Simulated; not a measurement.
NbRu: levels along high-symmetry lines

```
CELL_PARAMETERS angstrom
3.18400 0.00000 0.00000
0.00000 3.18400 0.00000
0.00000 0.00000 3.18400
ATOMIC_POSITIONS crystal
Nb 0.00000 0.00000 0.00000
Ru 0.50000 0.50000 0.50000
```

Atoms are numbered in the order listed.

The cell is COD entry 1523398, as deposited and not checked against the literature; nothing was relaxed.

Spin polarisation is left out, and whether a magnetic state lies lower isn't shown here.

Level of theory: DFT, PBE, all-electron LAPW, scalar-relativistic.

The runs use a Γ-centred 11×11×11 k mesh, Fermi–Dirac smearing of 0.03 eV, basis error target 0.25 meV/atom, no spin polarisation.

Points in fractions of the reciprocal vectors of this cell: Γ (0, 0, 0), X (0, 0.5, 0), M (0.5, 0.5, 0), R (0.5, 0.5, 0.5). The path joins them by straight lines in the order Γ–X–M–Γ–R–X–R–M; legs that retrace an earlier one aren't tabulated. Energies are in eV from the Fermi level.

Question: Is there a gap?

Answer: none: with an odd electron count and no spin polarisation the bands can't all be full, a metal in this set-up (spin order or a larger cell could open a gap).

Question: List the levels between -20 and 3.5 eV at the symmetry points.

Answer: 
Γ: -7.53, -5.63 (×2), -2.27 (×3), 0.81 (×2), 3.34 (×3)
X: -4.28, -4.07, -3.70, -2.31, -2.19 (×2), -1.29, -0.25 (×2), 0.99, 1.68
M: -5.68, -5.49, -3.90 (×2), -0.26, 0.08, 1.04 (×2), 1.31, 3.17
R: -3.42 (×3), -2.86 (×3), -0.19 (×2), 3.31 (×2)

The run behind this (2 atoms in its input) took 25 s on one thread (processor not recorded). The program was a development build.
